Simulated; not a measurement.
input.yaml

```yaml
crystal:
  lattice:
    - [5.1878445986, 0.0, 0.0]
    - [-2.5939222993, 4.4928052133, 0.0]
    - [0.0, 0.0, 3.2932464492]
  atoms:
    - { symbol: Na, position: [0.0, 0.0, 0.0] }
    - { symbol: Hg, position: [0.3333333333, 0.6666666667, 0.5] }
    - { symbol: Hg, position: [0.6666666667, 0.3333333333, 0.5] }
basis:
  ecutwfc: 420
kpoints:
  mp_grid: { grid: [12, 12, 14] }
hamiltonian:
  xc: pbesol
scf:
  occupations: { method: gaussian, width: 0.1 }
output:
  forces: true
  stress: true
  eigenvalues: true
relax:
  adjacent_minimum: "off"
  f_tol: 0.01
  max_steps: 30
  cell: { stress_tol: 0.1, fix: [volume] }
```

Run as
```bash
dft run input.yaml --threads 1 --pin off --max-ram 2560MiB --backend cpu --events-out ev --progress --plain --runs-dir out
```

Theory: DFT PBEsol, scalar-relativistic, plane waves, PAW.

From the run's log, abridged (final results; tables in files aren't shown):

```
SCF 4 converged in 5 iterations: F = -28812.640023 eV  dr2 = 7.71e-11
SCF converged after 5 iterations
Free energy (F): -28812.640023 eV
Harris-Foulkes:  -28812.640023 eV  (|F-HF|=4.00e-11)
Internal energy: -28812.634870 eV  (E = F + TS)
E sigma→0 (E₀):  -28812.637447 eV
Entropy (-TS):   -0.005153 eV (-1.718 meV/atom)
Fermi energy:    9.985660 eV
--- Per-component energies (eV) ---
  E_band       = -1137.473426
  E_kinetic    = 1328.647951
  E_local      = -7160.683044  (includes V_loc(G=0)·N_el)
  E_nonlocal   = 266.700273
  E_hartree    = 2964.236058
  E_xc         = -476.320122
  E_vxc        = -573.027650  (∫ρ·V_xc dr)
  E_paw        = -19854.692737  (= ΣΔE_a)
  E_vpaw       = -927.585060  (= ΣTr[D̂ρ^β])
  E_aug_tail   = 0.001750  (compensation charges beyond the density's cutoff)
  E_ewald      = -5881.236996
  E_core_change = 0.711996  (= ΣΔE_core)
  E_smearing   = -0.005153  (= −TS)
--- Forces (eV/Å), atoms counted from 1 ---
  atom   1  Na     0.00000000     0.00000000     0.00000000
  atom   2  Hg     0.00000000     0.00000000     0.00000000
  atom   3  Hg     0.00000000     0.00000000     0.00000000
--- Stress (GPa, compression-positive) ---
       -2.240562       0.000000       0.000000
        0.000000      -2.240562       0.000000
        0.000000       0.000000      -2.201060
  P = ⅓ Tr σ = -2.2274 GPa (-22.274 kbar)
--- Band table (eV; the first three rows and the last of 152) ---
  k-point 0: bands = ["-105.0568", "-105.0546", "-53.4583", "-53.4583", "-53.4224", "-53.4224", "-53.4108", "-53.4049", "-42.3276", "-14.4073", "-14.4018", "-14.4018", "2.0867", "2.4322", "2.8265", "2.8265", "2.8815", "3.1024", "3.1024", "3.1852", "3.1852", "3.6783", "3.6783", "9.5849", "11.2077", "11.2077", "13.5175", "13.5175", "13.6797", "17.0424"]
  k-point 1: bands = ["-105.0568", "-105.0546", "-53.4583", "-53.4583", "-53.4223", "-53.4223", "-53.4114", "-53.4055", "-42.3274", "-14.4104", "-14.4014", "-14.4014", "2.1140", "2.5132", "2.8275", "2.8275", "2.9378", "3.1064", "3.1064", "3.1572", "3.1572", "3.6607", "3.6607", "9.6318", "11.3035", "11.3035", "13.5850", "13.5850", "13.7393", "16.1566"]
  k-point 2: bands = ["-105.0568", "-105.0546", "-53.4581", "-53.4581", "-53.4222", "-53.4222", "-53.4131", "-53.4071", "-42.3270", "-14.4189", "-14.4005", "-14.4005", "2.1729", "2.7747", "2.8289", "2.8289", "3.0824", "3.0824", "3.0981", "3.1179", "3.1179", "3.6118", "3.6118", "9.7779", "11.5804", "11.5804", "13.7846", "13.7846", "13.8945", "14.6116"]
  k-point 151: bands = ["-105.0555", "-105.0555", "-53.4605", "-53.4395", "-53.4395", "-53.4195", "-53.4195", "-53.4186", "-42.3243", "-14.4684", "-14.3951", "-14.3951", "2.3238", "2.4464", "2.6753", "2.6753", "2.9045", "2.9045", "3.4651", "3.8565", "3.8565", "4.0430", "7.5249", "7.5249", "10.1370", "10.4373", "10.4373", "14.1574", "17.2387", "17.2387"]
--- Relaxed structure (3 steps of the walk, 3 accepted, 1 SCFs on fresh bases) ---
  F+E_penalty+E_count = -28812.64002303 eV   max|allowed force component| = 1.295e-16 eV/Å   (the final SCF, on the basis selected at the relaxed cell)
  cell:  # Å, volume = 76.7589 Å³
    - [5.16376686, 0.0, 0.0]
    - [-2.58188343, 4.47195328, 0.0]
    - [0.0, 0.0, 3.32402970]
  atoms:
    - { symbol: Na, position: [0.0, 0.0, 0.0] }
    - { symbol: Hg, position: [0.33333333, 0.66666666, 0.49999999] }
    - { symbol: Hg, position: [0.66666666, 0.33333333, 0.49999999] }
```

The relaxation met its thresholds.

The run took 110 s on 1 thread of Arm Neoverse N1, on a shared host, peak memory 0.52 GiB.

Spin–orbit coupling is left out, which can shift energies with elements as heavy as these.